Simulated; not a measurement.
Start of a relaxation, 1 SiF4 a cell, upright, over a hollow H-H-H site (HfO2, Fm-3m (No. 225), (1 1 1) face):

```
CELL_PARAMETERS angstrom
7.17414 0.00000 0.00000
-3.58707 6.21299 0.00000
0.00000 0.00000 29.29576
ATOMIC_POSITIONS crystal
O 0.50000 0.50000 0.27308
O 0.50000 0.00000 0.27308
O 0.00000 0.50000 0.27308
O 0.00000 0.00000 0.27308
Hf 0.33333 0.16667 0.29807
Hf 0.33333 0.66667 0.29807
Hf 0.83333 0.16667 0.29807
Hf 0.83333 0.66667 0.29807
O 0.66667 0.33333 0.32306
O 0.66667 0.83333 0.32306
O 0.16667 0.33333 0.32306
O 0.16667 0.83333 0.32306
O 0.83333 0.66667 0.37305
O 0.83333 0.16667 0.37305
O 0.33333 0.66667 0.37305
O 0.33333 0.16667 0.37305
Hf 0.66667 0.33333 0.39805
Hf 0.66667 0.83333 0.39805
Hf 0.16667 0.33333 0.39805
Hf 0.16667 0.83333 0.39805
O 0.00000 0.50000 0.42304
O 0.00000 0.00000 0.42304
O 0.50000 0.50000 0.42304
O 0.50000 0.00000 0.42304
O 0.16776 0.83389 0.47194
O 0.16776 0.33389 0.47194
O 0.66776 0.83389 0.47194
O 0.66776 0.33389 0.47194
Hf 0.99375 0.49659 0.49700
Hf 0.99375 0.99659 0.49700
Hf 0.49375 0.49659 0.49700
Hf 0.49375 0.99659 0.49700
O 0.33827 0.66912 0.52267
O 0.33827 0.16912 0.52267
O 0.83827 0.66912 0.52267
O 0.83827 0.16912 0.52267
O 0.05166 0.52958 0.58411
O 0.05166 0.02958 0.58411
O 0.55166 0.52958 0.58411
O 0.55166 0.02958 0.58411
H 0.02080 0.63918 0.59526
H 0.02080 0.13918 0.59526
H 0.52080 0.63918 0.59526
H 0.52080 0.13918 0.59526
H 0.20159 0.61243 0.57136
H 0.20159 0.11243 0.57136
H 0.70159 0.61243 0.57136
H 0.70159 0.11243 0.57136
Si 0.17201 0.25953 0.70300
F 0.98009 0.22914 0.73394
F 0.36394 0.28992 0.73394
F 0.24773 0.46360 0.67206
F 0.09630 0.05545 0.67206
```

All numbers below come from an electronic-structure code, DFT PBE+D3(BJ), scalar-relativistic, plane waves, PAW. Settings: cutoff 420 eV, Γ-centred mesh 3×3×1 on the computed 53-atom cell, Gaussian smearing of 0.05 eV; no spin polarisation. The cell repeats along c with a dipole correction in the vacuum.

Atoms 1, 2, 3, 4, 5, 6, 7, 8, 9, 10, 11, 12, 13, 14, 15, 16, 17, 18, 19, 20, 21, 22, 23, 24 (counted from 1) are held. The cell is fixed. Force threshold 0.04 eV/Å.

Task: Where does it end?

Result: The energy falls by 0.805 eV in 53 steps, to:

```
CELL_PARAMETERS angstrom
7.17414 0.00000 0.00000
-3.58707 6.21299 0.00000
0.00000 0.00000 29.29576
ATOMIC_POSITIONS crystal
O 0.50000 0.50000 0.27308
O 0.50000 0.00000 0.27308
O 0.00000 0.50000 0.27308
O 0.00000 0.00000 0.27308
Hf 0.33333 0.16667 0.29807
Hf 0.33333 0.66667 0.29807
Hf 0.83333 0.16667 0.29807
Hf 0.83333 0.66667 0.29807
O 0.66667 0.33333 0.32306
O 0.66667 0.83333 0.32306
O 0.16667 0.33333 0.32306
O 0.16667 0.83333 0.32306
O 0.83333 0.66667 0.37305
O 0.83333 0.16667 0.37305
O 0.33333 0.66667 0.37305
O 0.33333 0.16667 0.37305
Hf 0.66667 0.33333 0.39805
Hf 0.66667 0.83333 0.39805
Hf 0.16667 0.33333 0.39805
Hf 0.16667 0.83333 0.39805
O 0.00000 0.50000 0.42304
O 0.00000 0.00000 0.42304
O 0.50000 0.50000 0.42304
O 0.50000 0.00000 0.42304
O 0.17348 0.81027 0.47604
O 0.18091 0.37203 0.47511
O 0.65867 0.82194 0.46916
O 0.66909 0.34245 0.47322
Hf 0.97615 0.48797 0.49856
Hf 0.99206 0.99448 0.49930
Hf 0.50200 0.50377 0.49414
Hf 0.50032 0.00372 0.49983
O 0.43269 0.70815 0.53713
O 0.32794 0.16755 0.51739
O 0.83180 0.67941 0.52628
O 0.82602 0.15030 0.51522
O 0.05765 0.48662 0.56929
O 0.05432 0.10989 0.58087
O 0.63031 0.47587 0.60121
O 0.51251 0.06551 0.57985
H 0.01316 0.55282 0.59247
H 0.04635 0.24697 0.57953
H 0.54634 0.53258 0.61516
H 0.55588 0.21532 0.58938
H 0.30428 0.63994 0.55808
H 0.20686 0.15620 0.57532
H 0.71878 0.58013 0.57630
H 0.60757 0.02628 0.59547
Si 0.97219 0.96028 0.66462
F 0.74735 0.91437 0.64428
F 0.91560 0.86557 0.71483
F 0.13802 0.20874 0.67046
F 0.07184 0.83286 0.64052
```

The end is the local minimum or symmetric point that this start leads to. Slab atoms move by up to 1.0 Å, so the face has restacked or been rebuilt, and the fall in energy includes that. The slab is only 7.3 Å thick, so the energy isn't converged with thickness.

Spin–orbit coupling is left out, which can shift energies with elements as heavy as these.

The reference crystal is the fluorite-type form of HfO2, which isn't its usual structure.

Cost: 1 run of about 3 core-hours, on Intel Xeon 6975P-C (Granite Rapids) (shared hosts).